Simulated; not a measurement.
YSb:

```
Sb Y
1.0
     0.00000    3.09500    3.09500
     3.09500    0.00000    3.09500
     3.09500    3.09500    0.00000
Sb Y
1 1
Direct
  0.00000 0.00000 0.00000
  0.50000 0.50000 0.50000
```

| Item | Value |
| --- | --- |
| Program | unnamed code |
| Task | relaxation of cell and atoms |
| Functional | revPBE |
| Dispersion | D4 |
| Potentials or basis | built-in PAW |
| Cutoff | 420 eV (not typed: the program's choice for these potentials) |
| k mesh | 8 × 8 × 8 |
| Occupations | fermi-dirac, width 0.05 eV |
| Spin | no spin polarisation |

At the start: volume 29.65 Å³/atom.

How do energy, volume and symmetry change on relaxing?

It ends after 4 steps and the volume is 28.91 Å³/atom (-2.5 %); space group Fm-3m (No. 225, to 0.05 Å).

The path:
| step | energy change (eV) | largest force (eV/Å) | volume (Å³) |
| --- | --- | --- | --- |
| 1 | 0.0000 | 0.0000 | 59.29 |
| 2 | -0.0033 | 0.0000 | 56.66 |
| 3 | -0.0077 | 0.0000 | 57.83 |
| 4 | -0.0076 | 0.0000 | 57.83 |

Final structure:
```
CELL_PARAMETERS angstrom
0.00000 3.06928 3.06928
3.06928 0.00000 3.06928
3.06928 3.06928 0.00000
ATOMIC_POSITIONS crystal
Sb 0.00000 0.00000 0.00000
Y 0.50000 0.50000 0.50000
```

Caveat: the plane-wave basis is chosen anew once the cell has moved, so the energies of steps on either side of that aren't comparable; pairwise dispersion overbinds metals, which lowers pressure and volume; the PAW data sets come from PBE, with cores solved anew for the run's functional, which leaves a small shift of forces and pressure.

Run time: the revPBE+D4 cell relaxation behind this (2 atoms in its input) took 3.5 s of wall time on 2 threads of Intel Xeon Platinum 8488C (Sapphire Rapids), with a peak memory of 0.42 GiB. The command was `dft run input.yaml --threads 2 --pin off --max-ram 5632MiB --backend cpu --events-out ev --progress --plain --runs-dir out`. The host was shared with other jobs. The program was a development build.
